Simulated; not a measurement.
GaSe:

```
CELL_PARAMETERS angstrom
3.74200 0.00000 0.00000
-1.87100 3.24067 0.00000
0.00000 0.00000 15.91900
ATOMIC_POSITIONS crystal
Se 0.66667 0.33333 0.40000
Se 0.33333 0.66667 0.90000
Se 0.66667 0.33333 0.10000
Se 0.33333 0.66667 0.60000
Ga 0.66667 0.33333 0.82300
Ga 0.33333 0.66667 0.32300
Ga 0.66667 0.33333 0.67700
Ga 0.33333 0.66667 0.17700
```

Program: an electronic-structure code. Alike in all runs: task band structure; potentials or basis built-in PAW; no spin polarisation; cell as given; k mesh 6 × 6 × 2; cutoff (eV) 420; smearing fermi-dirac 0.05 eV.

**Question.** Order these runs on this cell by their band gap on the k mesh, lowest first.
A. level LDA
B. level RPBE
C. level BLYP

**Answer.** A (0.98 eV), C (1.16 eV), B (1.36 eV).

Caveats: forces of over 1 eV/Å show positions far from the minimum, so gaps and moduli don't describe the material at rest.

Runs at the PBE level aren't shown here.

Wall time of the runs with 8 atoms in the input: BLYP band structure, 11 s; RPBE band structure, 11 s; LDA band structure, 19 s. They ran on 4 threads of Arm Neoverse V2. The times give a sense of scale, and aren't a controlled comparison. The hosts were shared, and the program was a development build.
